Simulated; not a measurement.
HgPS3, single run

The command:

```bash
dft run input.yaml --threads 1 --pin off --max-ram 2560MiB --backend cpu --events-out ev --progress --plain --runs-dir out
```

The input file (plane waves):

```yaml
crystal:
  lattice:
    - [6.281317, 0.0, 0.0]
    - [-3.064513, 5.494545, 0.0]
    - [-1.936136, -1.966619, 6.606133]
  atoms:
    - { symbol: S, position: [0.0761, 0.3345, 0.1901] }
    - { symbol: S, position: [0.9239, 0.6655, 0.8099] }
    - { symbol: S, position: [0.2883, 0.2543, 0.7368] }
    - { symbol: S, position: [0.7117, 0.7457, 0.2632] }
    - { symbol: S, position: [0.5024, 0.1401, 0.2804] }
    - { symbol: S, position: [0.4976, 0.8599, 0.7196] }
    - { symbol: P, position: [0.4546, 0.4375, 0.3312] }
    - { symbol: P, position: [0.5454, 0.5625, 0.6688] }
    - { symbol: Hg, position: [0.8822, 0.2511, 0.661] }
    - { symbol: Hg, position: [0.1178, 0.7489, 0.339] }
kpoints:
  mp_grid: { grid: [4, 4, 3], shift: [0.5, 0.0, 0.0] }
magnetization:
  spin_polarized: false
scf:
  occupations: { method: gaussian, width: 0.001 }
  n_extra_bands: 16
hamiltonian:
  pseudopotentials: { kind: paw }
  xc: r2scan
total_charge: 1
basis:
  ecutwfc: 500
output:
  forces: true
  stress: true
  eigenvalues: true
```

Origin of the cell: a database entry, scaled a little.

Output (shortened):

```
SCF iter   1: F=—  HF=-34618.559174 eV  Δρ=3.47e-2  dr2=4.72e0  dr2_τ=1.63e-1  defer=84
SCF iter   2: F=—  HF=-34617.550013 eV  Δρ=2.25e-2  dr2=1.62e0  dr2_τ=9.42e-2  defer=206
SCF iter   3: F=—  HF=-34617.208295 eV  Δρ=8.95e-3  dr2=3.16e-1  dr2_τ=8.78e-3  defer=212
SCF iter   4: F=—  HF=-34617.159783 eV  Δρ=3.46e-3  dr2=6.01e-2  dr2_τ=4.04e-3  defer=212
SCF iter   5: F=—  HF=-34617.144946 eV  Δρ=1.35e-3  dr2=8.91e-3  dr2_τ=4.46e-4  defer=200
SCF iter   6: F=—  HF=-34617.144252 eV  Δρ=7.11e-4  dr2=1.70e-3  dr2_τ=8.76e-5  defer=200
SCF iter   7: F=—  HF=-34617.144200 eV  Δρ=1.86e-4  dr2=8.10e-5  dr2_τ=4.34e-6  defer=200
SCF iter   8: F=—  HF=-34617.144026 eV  Δρ=1.11e-4  dr2=5.10e-5  dr2_τ=8.41e-7  defer=200
SCF iter   9: F=—  HF=-34617.144031 eV  Δρ=6.76e-5  dr2=2.59e-5  dr2_τ=1.19e-7  defer=200
SCF iter  10: F=—  HF=-34617.144032 eV  Δρ=5.95e-5  dr2=2.16e-5  dr2_τ=5.64e-8  defer=200
SCF iter  11: F=—  HF=-34617.144031 eV  Δρ=5.45e-5  dr2=1.83e-5  dr2_τ=5.95e-8  defer=200
SCF iter  12: F=—  HF=-34617.144029 eV  Δρ=3.73e-5  dr2=7.21e-6  dr2_τ=4.64e-8  defer=200
SCF iter  13: F=—  HF=-34617.144028 eV  Δρ=2.44e-5  dr2=2.88e-6  dr2_τ=2.64e-8  defer=200
SCF iter  14: F=—  HF=-34617.144028 eV  Δρ=1.69e-5  dr2=1.36e-6  dr2_τ=9.50e-9  defer=200
SCF iter  15: F=—  HF=-34617.144028 eV  Δρ=1.38e-5  dr2=1.03e-6  dr2_τ=6.43e-9  defer=200
SCF iter  16: F=—  HF=-34617.144028 eV  Δρ=9.74e-6  dr2=5.33e-7  dr2_τ=1.93e-9  defer=200
SCF iter  17: F=—  HF=-34617.144028 eV  Δρ=7.75e-6  dr2=3.08e-7  dr2_τ=2.50e-9  defer=200
SCF iter  18: F=—  HF=-34617.144028 eV  Δρ=6.26e-6  dr2=1.93e-7  dr2_τ=1.80e-9  defer=200
SCF iter  19: F=-34617.144028 eV  HF=-34617.144028 eV  Δρ=3.98e-6  dr2=6.36e-8  dr2_τ=4.97e-10
SCF 1 converged in 19 iterations: F = -34617.144028 eV  dr2 = 6.36e-8
SCF converged after 19 iterations
Free energy (F): -34617.144028 eV
Harris-Foulkes:  -34617.144028 eV  (|F-HF|=4.14e-8)
Internal energy: -34617.143982 eV  (E = F + TS)
E sigma→0 (E₀):  -34617.144005 eV
Entropy (-TS):   -0.000046 eV (-0.005 meV/atom)
Fermi energy:    5.426203 eV
--- Per-component energies (eV) ---
  E_band       = -1160.056929
  E_kinetic    = 1968.691948
  E_local      = -8777.337993  (includes V_loc(G=0)·N_el)
  E_nonlocal   = 383.748776
  E_hartree    = 3706.455247
  E_xc         = -1069.206824
  E_vxc        = -1257.840252  (∫ρ·V_xc dr)
  E_paw        = -24749.006207  (= ΣΔE_a)
  E_vpaw       = -962.813720  (= ΣTr[D̂ρ^β])
  E_aug_tail   = 0.000778  (compensation charges beyond the density's cutoff)
  E_vtau       = 72.575052  (kinetic-family band-sum trace: ∫τ·v_τ [+ j·A + Jᵃ·Aᵃ] dr)
  E_ewald      = -6079.351566
  E_core_change = -1.138140  (= ΣΔE_core)
  E_smearing   = -0.000046  (= −TS)
  E_deformation_potential = 12.123818  (in the stress; not in F)
  Σ components = -34617.144028   (vs F -34617.144028, Δ=0.00e0)
--- Forces (eV/Å), atoms counted from 1 ---
  atom   1  S      0.349324     0.096172     0.238940
  atom   2  S     -0.349324    -0.096172    -0.238940
  atom   3  S      0.248808     0.075205     0.033778
  atom   4  S     -0.248808    -0.075205    -0.033778
  atom   5  S     -0.018181     0.002624     0.157695
  atom   6  S      0.018181    -0.002624    -0.157695
  atom   7  P     -0.147416    -0.123067    -0.494011
  atom   8  P      0.147416     0.123067     0.494011
  atom   9  Hg    -0.215717    -0.045617    -0.130897
  atom  10  Hg     0.215717     0.045617     0.130897
  max |Σ_I F_I| component: 0.00e0 eV/Å
--- Stress (GPa, compression-positive) ---
       -0.523459      -0.220504      -0.433078
       -0.220504      -0.749224      -0.143419
       -0.433078      -0.143419      -0.514279
  P = ⅓ Tr σ = -0.5957 GPa (-5.957 kbar)
```

Caveats: charged cell with a uniform background, whose pressure depends on convention; no moments, though an odd count or open d shells may carry them; no spin-orbit coupling, though heavy elements are present; the k mesh is coarse if the cell is a metal.

Time: 36 s on 1 thread of Intel(R) Xeon(R) 6975P-C (Granite Rapids) (shared host), peak memory 1.2 GiB, from the program's own first density.
